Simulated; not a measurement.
¹⁷O NMR of the central transition in CaAl₂Si₂H₄O₁₀

Cell: a computed structure from the Materials Project (it need not be an observed phase).

Space group Cmcm (No. 63); a = 5.8993, b = 8.9013, c = 13.2660 Å.

| site | Wyckoff | site symmetry | x | y | z |
| --- | --- | --- | --- | --- | --- |
| Ca | 4c | m2m | 0.5000 | 0.8358 | 0.2500 |
| Al | 8d | -1 | 0.2500 | 0.7500 | 0.5000 |
| Si | 8f | m.. | 0.5000 | 0.4820 | 0.3674 |
| H11 | 8f | m.. | 0.5000 | 0.1626 | 0.3121 |
| H15 | 8f | m.. | 0.5000 | 0.0350 | 0.4366 |
| O19 | 4c | m2m | 0.5000 | 0.5489 | 0.2500 |
| O21 | 16h | 1 | 0.2291 | 0.8815 | 0.3848 |
| O29 | 8f | m.. | 0.5000 | 0.6395 | 0.4348 |
| O33 | 8f | m.. | 0.5000 | 0.1434 | 0.4479 |
| O37 | 4c | m2m | 0.5000 | 0.1020 | 0.2500 |

One atom of each set is listed; the run and its k-mesh use a cell of 38 atoms with edges of 5.34, 5.34, 13.27 Å.

Method: Kohn–Sham DFT, r2SCAN, plane waves and PAW, scalar-relativistic, 500 eV cutoff, Γ-centred 5×5×2 k-points, Fermi–Dirac smearing 0.02 eV.

¹⁷O has I = 5/2 and Q = -25.58 mb (Pyykkö 2018); at 7.05 T its Larmor frequency is ν₀ = 40.7 MHz. Only the quadrupole interaction is simulated: positions count from each site's isotropic chemical shift, and J coupling is left out, as are shift anisotropy and dipolar coupling, which fast spinning averages.

Simulated pattern of one O site (fast magic-angle spinning, Gaussian broadening 0.8 kHz):

offset (kHz), height and a bar:
```
   -33.56          0 
   -32.66          0 
   -31.75          4 #
   -30.84          8 ##
   -29.93          8 ##
   -29.02         12 ####
   -28.11         18 #####
   -27.20         19 ######
   -26.29         20 ######
   -25.39         21 ######
   -24.48         22 ######
   -23.57         23 #######
   -22.66         24 #######
   -21.75         25 ########
   -20.84         27 ########
   -19.93         29 #########
   -19.02         31 #########
   -18.12         38 ############
   -17.21         76 #######################
   -16.30        100 ##############################
   -15.39         81 ########################
   -14.48         77 #######################
   -13.57         87 ##########################
   -12.66         80 ########################
   -11.75         62 ###################
   -10.85         54 ################
    -9.94         49 ###############
    -9.03         45 #############
    -8.12         41 ############
    -7.21         39 ############
    -6.30         37 ###########
    -5.39         35 ##########
    -4.49         33 ##########
    -3.58         32 #########
    -2.67         30 #########
    -1.76         29 #########
    -0.85         26 ########
     0.06          8 ##
     0.97          0 
     1.88          0
```

Task: Which |C_Q| and η does the pattern imply?

Result: The pattern spans 31.6 kHz before broadening and its centre of gravity is at -13.9 kHz, which fixes P_Q; the places of the horns and steps fix η. That gives P_Q = 9.71 MHz, |C_Q| = 8.83 MHz and η = 0.79, the values that the calculation gives site O37 (2 H at 0.98 Å, angle 114°; also 1 Ca at 2.37 Å). The other sites have |C_Q| = 5.01, 3.50, 3.72, 7.20 MHz. The sign of C_Q can't be read from the pattern.

At this cell the r2SCAN pressure is -6 GPa, so with r2SCAN the cell would shrink if it were relaxed. The entry's cell may itself be off. The largest force is 0.5 eV/Å, so the atoms aren't at the calculated equilibrium and relaxing them would move these values.

The run behind this (38 atoms in its input) took 1.7 min of wall time on one thread of Intel Xeon 6975P-C (Granite Rapids). The command was `dft run input.yaml --threads 1 --pin off --max-ram 2560MiB --backend cpu --events-out ev --progress --plain --runs-dir out`. The host was shared, and the program was a development build.
